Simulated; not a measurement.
BaO (P6_3/mmc) from a database of computed structures: a relaxation of cell and atoms (PBEsol). The starting cell comes from a relaxation with PBE.

```yaml
crystal:
  lattice:
    - [3.8129260355, 0.0, 0.0]
    - [-1.9064630177, 3.3020908095, 0.0]
    - [0.0, 0.0, 6.6433542739]
  atoms:
    - { symbol: Ba, position: [0.3333333333, 0.6666666667, 0.25] }
    - { symbol: Ba, position: [0.6666666667, 0.3333333333, 0.75] }
    - { symbol: O, position: [0.0, 0.0, 0.5] }
    - { symbol: O, position: [0.0, 0.0, 0.0] }
kpoints:
  mp_grid: { grid: [12, 12, 4] }
hamiltonian:
  xc: pbesol
scf:
  occupations: { method: fermi_dirac, width: 0.02 }
relax:
  f_tol: 0.005
  cell: {}
output:
  write_density: true
  write_potential: true
  elf: true
  volumetric_format: npy
```

Some lines of the output have been replaced by numbered gaps.
```
Functional definition: PBEsol
Crystal: 4 atoms, lattice volume = 83.644 Å³
Basis set: ecut = 420 eV, 1631 PW (Γ)
Bands: 20, of which v1, the nominal top of the filled ones, is band 16 counted from 1 (15 counted from 0)
Symmetry: 24 space group operations
Space group: P63/mmc (ITA 194)
k-points: 57 of 576
preconditioner: auto → Resta (q_TF=auto, 2.325 Å⁻¹)  ε∞=4.3  [insulator: Δε(μ)=2.209 eV  σ=0.020 eV  ℏωp=21.5 eV]
relax step 1: F+E_penalty+E_count = -12852.11933839 eV  P = -3.480 GPa  Ω = 83.644 Å³
--- Relaxed structure (7 steps of the walk, 6 accepted, 2 SCFs on fresh bases) ---
[1]
```

Question: What stood in the gaps? They hold the relaxed structure.

Answer:
```
[1]
  F+E_penalty+E_count = -12852.16672465 eV
  cell:  # Å, volume = 79.4737 Å³
    - [3.746442, 0.000000, 0.000000]
    - [-1.873221, 3.244514, 0.000000]
    - [0.000000, 0.000000, 6.538152]
  atoms:
    - { symbol: Ba, position: [0.333333, 0.666667, 0.250000] }
    - { symbol: Ba, position: [0.666667, 0.333333, 0.750000] }
    - { symbol: O, position: [0.000000, 0.000000, 0.500000] }
    - { symbol: O, position: [0.000000, 0.000000, 0.000000] }
```
Only the leading digits can be foreseen; the rest is this run's record.

In 7 steps the volume changed by -5.0 %; between the first SCF and the last, each on a basis chosen for its cell, the energy fell by 11.8 meV an atom. At the end: the symmetry is P6_3/mmc (No. 194, hexagonal); a = 3.746 Å, c = 6.538 Å in the conventional setting, 19.87 Å³ an atom. Ba has 6 O at 2.71 Å; O has 6 Ba at 2.71 Å.

Run as `dft run input.yaml --threads 2 --pin off --max-ram 2211MiB --backend cpu --events-out ev --progress --plain --runs-dir out`. It took 20 s on 2 threads of Arm Neoverse V2 (shared host), load about 0.2 per core; peak host memory 0.41 GiB.

Calculated for a static, non-magnetic cell.

Spin-orbit coupling is left out.
